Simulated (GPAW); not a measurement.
The system is TePb.

```
Pb Te
1.0
     0.00000    3.23100    3.23100
     3.23100    0.00000    3.23100
     3.23100    3.23100    0.00000
Pb Te
1 1
Direct
  0.00000 0.00000 0.00000
  0.50000 0.50000 0.50000
```

| Quantity | Value |
| --- | --- |
| Program | GPAW 26.7.0 |
| Task | relaxation of cell and atoms |
| Functional | PBEsol |
| Dispersion | D4 |
| Potentials or basis | PAW data sets generated in the run's folder for this functional |
| Cutoff | 600 eV |
| Basis | pw |
| k mesh | 7 × 7 × 7 |
| Occupations | fermi-dirac, width 0.05 eV |
| Spin | no spin polarisation |

At the start: pressure -1.8 GPa; volume 33.73 Å³/atom.

Task: Where does the relaxation end?

Result: Over 4 steps the energy falls by 7.9 meV/atom and the volume is 32.37 Å³/atom (-4.0 %); space group Fm-3m (No. 225, to 0.05 Å).

The path:
```csv
step,energy change (eV),largest force (eV/Å),pressure (GPa),volume (Å³)
1,0.0000,0.0000,-1.79,67.46
2,-0.0055,0.0000,-1.47,66.92
3,-0.0157,0.0000,0.11,64.59
4,-0.0157,0.0000,0.00,64.74
```

Final structure:
```
CELL_PARAMETERS angstrom
0.00000 3.18702 3.18702
3.18702 0.00000 3.18702
3.18702 3.18702 0.00000
ATOMIC_POSITIONS crystal
Pb 0.00000 0.00000 0.00000
Te 0.50000 0.50000 0.50000
```

Caveat: the real-space grid changes only in steps as the cell moves.

Run time: the PBEsol+D4 cell relaxation behind this (2 atoms in its input) took 2.2 min of wall time on one thread of Arm Neoverse V1. The host was shared with other jobs.
